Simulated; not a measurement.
Runs of the program on CuO. The typed cell holds 4 atoms: a = 2.993 Å, b = 2.993 Å, c = 5.184 Å, α = 73.22°, β = 73.22°, γ = 60.00°. The cell comes from a database or a generator and needn't be the stable form of this composition.

| task | level | potentials or basis | U | cell | k mesh | cutoff (eV) | hubbard projectors | double counting | points for each segment of the path | mesh quality | gap on the mesh (eV) | pressure (GPa) | relaxed volume (Å³/atom) | largest force (eV/Å) |
| --- | --- | --- | --- | --- | --- | --- | --- | --- | --- | --- | --- | --- | --- | --- |
| relaxation of cell and atoms | PBE | built-in PAW | - | relaxed | 10 × 10 × 6 | 420 | - | - | - | not flagged | none | 0.0 | (a) | - |
| single point | PBE | built-in PAW | - | as given | 5 × 5 × 3 | 420 | - | - | - | coarse | none | 5.6 | - | 1.18 |
| relaxation of cell and atoms | PBEsol+U | built-in PAW | Cu d U = 4.5 eV | relaxed | 10 × 10 × 6 | 420 | ortho-atomic (the default) | fll (the default) | - | not flagged | none | 0.0 | 9.20 | - |
| relaxation of cell and atoms | PBE+U | built-in PAW | Cu d U = 5.3 eV | relaxed | 10 × 10 × 6 | 420 | ortho-atomic (the default) | fll (the default) | - | not flagged | none | 0.0 | 9.72 | - |
| density of states | r2SCAN | built-in PAW | - | as given | 10 × 10 × 6 | 500 | - | - | - | not flagged | none | (b) | - | 1.21 |
| band structure | PBE | PseudoDojo standard (PBE files) | - | as given | 10 × 10 × 6 | 1252 | - | - | 14 | not flagged | none | 5.4 | - | 1.19 |

Alike in all rows: no spin polarisation; smearing fermi-dirac 0.05 eV.

Question: Fill in the values left out.

Answer: (a) 9.56; (b) -2.0.

Caveats: some runs use coarse meshes; the run has no spin polarisation; semilocal functionals often make such compounds metallic where correlation or magnetic order opens a gap, which also shifts bond lengths (some runs); the plane-wave basis is chosen anew once the cell has moved, so the energies of steps on either side of that aren't comparable (some runs); forces of over 1 eV/Å show positions far from the minimum, so gaps and moduli don't describe the material at rest (some runs); U without spin polarisation on a metal has little footing (some runs); the PAW data sets come from PBE, with cores solved anew for the run's functional, which leaves a small shift of forces and pressure (some runs).

A gap of «none» marks a metal or a gap under the smearing width.

Time and hardware: 6 timed runs behind this (inputs of 4 atoms) took 2.7 s to 3.4 min of wall time each (median 1.9 min), on 2 threads of Arm Neoverse V1. Among them: PBE single point, 2.7 s; PBE band structure, 90 s; PBE cell relaxation, 2.3 min; PBEsol+U cell relaxation, 3.1 min; PBE+U cell relaxation, 3.4 min. Launch command: `dft run input.yaml --threads 2 --pin off --max-ram 5632MiB --backend cpu --events-out ev --progress --plain --runs-dir out`. This isn't a like-for-like benchmark. The hosts were shared with other jobs. The program was a development build.
